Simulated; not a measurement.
# Calculated ⁵¹V nuclear quadrupole resonance for VOF3

Cell: a computed structure from the Materials Project (it need not be an observed phase), taken as it stands.

```cif
data_structure
_symmetry_space_group_name_H-M 'P 1'
_symmetry_Int_Tables_number 1
_cell_length_a 5.3430
_cell_length_b 5.5611
_cell_length_c 9.6347
_cell_angle_alpha 88.775
_cell_angle_beta 87.737
_cell_angle_gamma 88.665
_cell_volume 285.92
loop_
_atom_site_label
_atom_site_type_symbol
_atom_site_fract_x
_atom_site_fract_y
_atom_site_fract_z
_atom_site_occupancy
V1 V 0.47894 0.78132 0.77340 1
V2 V 0.03570 0.53397 0.52722 1
V3 V 0.54309 0.26309 0.27646 1
V4 V 0.02106 0.03558 0.02033 1
O5 O 0.28401 0.94904 0.87153 1
O6 O 0.21136 0.69507 0.62535 1
O7 O 0.78106 0.29353 0.37119 1
O8 O 0.19648 0.19279 0.11301 1
F9 F 0.40144 0.99433 0.33911 1
F10 F 0.76392 0.78996 0.86552 1
F11 F 0.93056 0.74225 0.39932 1
F12 F 0.05614 0.73546 0.08288 1
F13 F 0.73452 0.53881 0.62057 1
F14 F 0.56397 0.50233 0.15196 1
F15 F 0.41459 0.48463 0.83070 1
F16 F 0.29731 0.45042 0.37729 1
F17 F 0.88947 0.24129 0.89853 1
F18 F 0.09939 0.23438 0.58358 1
F19 F 0.71134 0.05871 0.13102 1
F20 F 0.58565 0.98303 0.64103 1
```

Sites (sets of like atoms) are named by element and the number of their first atom in this list.

All values are calculated (DFT, r2SCAN, plane waves and PAW, scalar-relativistic, 500 eV cutoff, Γ-centred 4×4×3 k-points, Fermi–Dirac smearing 0.02 eV), not measured.

⁵¹V: I = 7/2, Q = -52.00 mb (year-2017 value). Static lattice, zero field.

(1) Predict the zero-field ⁵¹V lines of each site.

Answers

(1) For I = 7/2 and η = 0 the lines are |C_Q|/14 times 1, 2 and 3; η shifts the lowest up most. At large η the states mix, and weaker lines appear at sums of the main ones; lines under 5 % of the strongest are left out.

| site | atoms | V_zz (10²¹ V/m²) | C_Q (MHz) | η | line frequencies (MHz) |
| --- | --- | --- | --- | --- | --- |
| V1 | 1 | -7.33 | 9.22 | 0.71 | 1.20, 1.37, 1.87, 2.57 |
| V2 | 2 | -7.30 | 9.17 | 0.83 | 1.20, 1.52, 1.82 |
| V3 | 3 | 9.23 | -11.6 | 0.65 | 1.51, 1.63, 2.37, 3.14 |
| V4 | 4 | 8.96 | -11.3 | 0.70 | 1.46, 1.66, 2.29, 3.12 |

At this cell the r2SCAN pressure is -8 GPa, so with r2SCAN the cell would shrink if it were relaxed. The entry's cell may itself be off. The largest force is 1.9 eV/Å, so the atoms aren't at the calculated equilibrium and relaxing them would move these values.

Cost: the run behind this (20 atoms in its input) took 4.6 min of wall time on one thread of Arm Neoverse V2. Command: `dft run input.yaml --threads 1 --pin off --max-ram 2560MiB --backend cpu --events-out ev --progress --plain --runs-dir out`. The host was shared, and the program was a development build.
